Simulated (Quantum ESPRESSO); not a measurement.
SnS in Quantum ESPRESSO: the effect of functional

SnS:

```
CELL_PARAMETERS angstrom
2.07400 -5.74000 0.00000
2.07400 5.74000 0.00000
0.00000 0.00000 4.17700
ATOMIC_POSITIONS crystal
Sn 0.12000 0.88000 0.75000
Sn 0.88000 0.12000 0.25000
S 0.34900 0.65100 0.75000
S 0.65100 0.34900 0.25000
```

Measurements of this composition are mostly on another form, of space group No. 62.

Alike in all runs:

```yaml
Program: Quantum ESPRESSO 7.5
Task: dielectric tensor
Cutoff: 980 eV
Density_cutoff: 3918 eV
k_mesh: 4 × 4 × 4, shifted
Occupations: fermi-dirac, width 0.05 eV
Spin: no spin polarisation
```

```csv
functional,potentials or basis,pressure (GPa),largest force (eV/Å),dielectric constant (mean)
LDA,PseudoDojo 0.4.1 SR LDA standard,?,?,?
PBEsol,PseudoDojo 0.4.1 SR PBEsol standard,-4.3,0.43,20.70
WC,PseudoDojo 0.4.1 SR PBE standard,-4.0,0.40,20.78
```

Q: What does the run with functional LDA give?

A: Pressure -5.8 GPa; largest force 0.52 eV/Å; dielectric constant 21.14 mean.

Caveats: the cell is more than 3 GPa from zero pressure, which shifts response properties; the cell was measured hot, at 905 K; the potentials were made for another functional, which shifts forces and pressure (some runs).

Run times: 3 timed runs behind this (inputs of 4 atoms) took 16 to 17 min of wall time each, on one thread of Intel Xeon Platinum 8259CL (Skylake/Cascade Lake). The hosts were shared, so the times are rough.
